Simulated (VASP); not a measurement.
Write the native input for VASP 6.6.1 that does the following.

```
Task                   : single point
Functional             : PBE
Potentials or basis    : VASP PAW PBE potentials, release 64 (In_d, As, Ga_d)
Cutoff                 : 520 eV
k mesh                 : 6 × 6 × 5
Occupations            : fermi-dirac, width 0.05 eV
Spin                   : no spin polarisation
Further INCAR settings : ALGO = Normal; EDIFF = 1e-07; NBANDS = 26
```

The structure of InGaAs2 lies in POSCAR:

```
InGaAs2
1.0
    4.2250012014      0.0000000000      0.0000000000
    0.0000000000      4.2250012014      0.0000000000
    0.0000000000      0.0000000000      5.9621480000
In As Ga
1 2 1
Direct
    0.0000000000      0.0000000000      0.5000000000
    0.0000000000      0.5000000000      0.2315250000
    0.5000000000      0.0000000000      0.7684750000
    0.5000000000      0.5000000000      0.0000000000
```

The cell comes from a database or a generator and needn't be the stable form of this composition.

One way to write it, as run:

INCAR

```
SYSTEM = InGaAs2
PREC     = Accurate       ! precision mode
ENCUT    = 520            ! plane-wave cutoff, eV
EDIFF    = 1E-7           ! SCF threshold, eV
ISMEAR   = -1             ! smearing method
SIGMA    = 0.05           ! smearing width, eV
LREAL    = .False.        ! projectors in reciprocal space
LASPH    = .True.         ! aspherical terms in the spheres
NELM     = 100            ! most SCF steps
ALGO     = Normal         ! electronic algorithm
ISIF     = 2              ! what is computed and relaxed
LWAVE    = .False.        ! write WAVECAR
LCHARG   = .False.        ! write CHGCAR
GGA      = PE             ! functional
NBANDS   = 26             ! bands
```

KPOINTS

```
regular mesh
0
Gamma
  6 6 5
  0 0 0
```

Potentials or basis: VASP PAW PBE potentials, release 64 (In_d, As, Ga_d).

Run with:

```bash
$ cat potpaw_PBE.64/In_d/POTCAR potpaw_PBE.64/As/POTCAR potpaw_PBE.64/Ga_d/POTCAR > POTCAR
$ mpirun -np 1 vasp_std > vasp.out
```

It gave:

```json
{
  "Pressure": "0.1 GPa",
  "Largest force": "0.052 eV/Å",
  "Band gap on the k mesh": "none (metal or under the smearing width)"
}
```

Wall time 31 s on 1 thread of Intel(R) Xeon(R) 6975P-C (Granite Rapids), with other jobs on the host, peak memory 0.26 GiB.
